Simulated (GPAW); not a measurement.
Input of a GPAW 26.7.0 run:

run.py

```python
from ase import Atoms
from ase.calculators.mixing import SumCalculator
from ase.filters import FrechetCellFilter
from ase.io import write
from ase.optimize import BFGS
from dftd3.ase import DFTD3
from gpaw import GPAW, PW

atoms = Atoms(['Cl', 'Na'],
              cell=[[3.50219, 0.0, 0.0],
                    [0.0, 3.50219, 0.0],
                    [0.0, 0.0, 3.50219]],
              scaled_positions=[[0.5, 0.5, 0.5],
                                [0.0, 0.0, 0.0]],
              pbc=True)

calc = GPAW(mode=PW(800),
            xc='PBE',
            kpts={'size': (8, 8, 8), 'gamma': True},
            occupations={'name': 'fermi-dirac', 'width': 0.05},
            nbands=15,
            convergence={'density': 1e-05, 'forces': 0.0001},
            maxiter=150,
            txt='gpaw.txt')
atoms.calc = SumCalculator([calc, DFTD3(method='pbe', damping='d3bj')])
opt = BFGS(FrechetCellFilter(atoms), trajectory='relax.traj', logfile='-')
done = opt.run(fmax=0.02, steps=60)
calc.write('gs.gpw')
write('result.traj', atoms)
print('Converged:', done)
print('Cell:', atoms.cell.cellpar().round(4))
print('Volume:', round(atoms.get_volume(), 4))
print(atoms.get_scaled_positions().round(5))
```

Potentials or basis: GPAW PAW data sets (gpaw-data 1.2.1), pw.

Command:

```sh
$ OMP_NUM_THREADS=1 python run.py
```

Task: Estimate the relaxed cell.

Result: a = 3.429 Å, b = 3.429 Å, c = 3.429 Å, α = 90.00°, β = 90.00°, γ = 90.00°.

Task: What does it give for the space group after relaxing (to 0.05 Å)?

Result: Pm-3m (No. 221).

Task: Predict the band gap on the k mesh.

Result: 4.20 eV, indirect (least direct gap 4.75 eV).

Step by step:
```
step  energy change (eV)  largest force (eV/Å)  pressure (GPa)  volume (Å³)
   1              0.0000                0.0000           -1.54        42.96
   2             -0.0017                0.0000           -1.44        42.77
   3             -0.0120                0.0000            0.13        40.33
```

Caveat: the real-space grid changes only in steps as the cell moves. A k mesh can miss the band edges.

The PBE+D3(BJ) cell relaxation behind this (2 atoms in its input) took 39 s (wall time) on one thread of Arm Neoverse V2. The host was shared with other jobs, which can slow a run.
